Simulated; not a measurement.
NaInO$_{2}$: how the energy converges with the cutoff

NaInO$_{2}$, R-3m, a = 3.246 Å, c = 16.278 Å. The structure is a Materials Project entry; whether it is the stable form wasn't checked. The program: PBE, PAW, cutoff varied, Γ-centred 12×12×12 mesh on 4 atoms, Gaussian smearing 0.02 eV; no spin polarisation. Single points at one geometry, the cutoff alone changed; ΔE is the energy at zero smearing over the run at 600 eV. The runs up to 350 eV lie under the cutoff recommended for these PAW datasets.

```tsv
cutoff (eV)	ΔE (meV/atom)
200	5753.12
250	1230.76
300	254.12
350	50.06
420	4.11
500	?
```

**Question.** Assume ΔE falls exponentially with the cutoff, fit y = ln ΔE against x, the cutoff in eV, to the other rows, and predict the missing value.

**Answer.** y = 8.657, 7.115, 5.538, 3.913, 1.413. Means x = 304.0, y = 5.3272; Σ(Δx)² = 29320, ΣΔxΔy = -962.8; the slope is their ratio. y = 15.31 − 0.03284 x, a factor of ten per 70 eV. At 500 eV this gives ΔE = 0.33 meV/atom. The run gave 0.40, a ratio of 0.82. Between neighbouring rows the decay runs from a factor of ten per 64 eV to one per 79 eV, so one exponential is only a rough guide.

Time and hardware: 7 of the runs behind this (PBE single point; inputs of 4 atoms) took 4 to 15 s of wall time each (median 6.6 s), on 2 threads (processor not recorded). The program was a development build.
